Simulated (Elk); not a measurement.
Ag: largest V_zz against volume scale

All-electron APW+lo DFT of a crystal at fixed atoms, scaled to volume_scale times the given cell; pressure positive in compression, energy less spherical unpolarised free atoms, largest_vzz the field gradient of largest size among the nuclei. The results are calculated, by Elk 11.2.3 patched.

The cell before it is scaled or strained (space group P6_3/mmc, No. 194):
```
CELL_PARAMETERS angstrom
2.88620 0.00000 0.00000
-1.44310 2.49950 0.00000
0.00000 0.00000 10.00000
ATOMIC_POSITIONS crystal
Ag 0.33333 0.66667 0.25000
Ag 0.66667 0.33333 0.75000
Ag 0.00000 0.00000 0.00000
Ag 0.00000 0.00000 0.50000
```

Settings of every row: method all-electron APW+lo; functional PBE; relativity scalar; k mesh 13x13x4; filling fermi-dirac; smearing width 0.0544 eV; radius times cutoff 8; density cutoff 16 1/bohr; wave l max 10; potential l max 7; inner l max 3; radial mesh scale 2; empty states per atom 8; radial step 4; loop limit 120; point nuclei yes; added local orbitals none.

Atom:
| element | start moment (sign of the seed field) | sphere radius (Å) |
| --- | --- | --- |
| Ag | 0 | 1.3282 |
| Ag | 0 | 1.3282 |
| Ag | 0 | 1.3282 |
| Ag | 0 | 1.3282 |

Limits: field gradient without spin-orbit coupling on heavy atoms; no gap: field gradients move with the k mesh.

| row | volume scale | V (Å³/atom) | largest V_zz (1e21 V/m^2) |
| --- | --- | --- | --- |
| 1 | 0.94 | 16.953 | 0.387 |
| 2 | 0.96 | 17.314 | 0.321 |
| 3 | 0.98 | 17.674 | 0.264 |
| 4 | 0.99 | 17.855 | 0.238 |
| 5 | 1 | 18.035 | ? |
| 6 | 1.01 | 18.215 | 0.192 |
| 7 | 1.02 | 18.396 | 0.172 |
| 8 | 1.04 | 18.757 | 0.137 |
| 9 | 1.06 | 19.117 | 0.113 |

Question: what largest V_zz should row 5 give?

Worked fit of largest V_zz. Take t = volume scale − 1. The shown rows have t = -0.06, -0.04, -0.02, -0.01, 0.01, 0.02, 0.04, 0.06. Least squares give largest V_zz = 0.2138 − 2.289 × t + 9.98 × t² 1e21 V/m^2; a straight line predicts inner rows, each left out in turn, worse (root mean square 0.011 against 0.00074 1e21 V/m^2). The rows lie off it by 0.000, 0.000, 0.000, 0.000, 0.000, 0.000, -0.001, 0.001. The withheld row has t = 0, so the fit gives 0.2138 − 2.289 × (0) + 9.98 × (0)² = 0.214 1e21 V/m^2.

The calculation gave 0.214 1e21 V/m^2. The fit meets it to the printed digit.

Time and hardware: 9 timed runs behind this (inputs of 4 atoms) took 2.2 to 5.1 min of wall time each (median 3.6 min), on one thread of Arm Neoverse N1 or Arm Neoverse V1. Launch command: `OMP_NUM_THREADS=1 elk`. The hosts were shared with other jobs, which can slow a run.
